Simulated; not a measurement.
YNiC2:

```
Y Ni C
1.0
     3.61052    0.00000    0.00000
     0.00000    2.24280    2.99123
     0.00000   -2.24280    2.99123
Y Ni C
1 1 2
Direct
  0.00000 0.00314 0.00314
  0.50000 0.61343 0.61343
  0.50000 0.15059 0.45584
  0.50000 0.45584 0.15059
```

The cell is a database's computed one.

Program: an electronic-structure code. Alike in all runs: task single point; level PBEsol; potentials or basis built-in PAW; spin collinear, ferromagnetic start; cell as given; k mesh 6 × 6 × 6; cutoff (eV) 420; smearing fermi-dirac 0.05 eV.

**Question.** Order these runs on this cell by their pressure, lowest first.
A. fixed moment (μB) 0.8
B. fixed moment (μB) 1.5
C. fixed moment (μB) 2.0

**Answer.** A (-3.0 GPa), B (-1.1 GPa), C (0.9 GPa).

Caveats: the total moment is fixed, so each spin has its own Fermi level; the PAW data sets come from PBE, with cores solved anew for the run's functional, which leaves a small shift of forces and pressure; the thresholds are loose for stress.

Cost: 3 timed runs behind this (PBEsol single point; inputs of 4 atoms) took 5.8 to 8.1 s of wall time each, on 2 threads of Intel Xeon Platinum 8375C (Ice Lake). The hosts were shared, so the times are rough. The program was a development build.
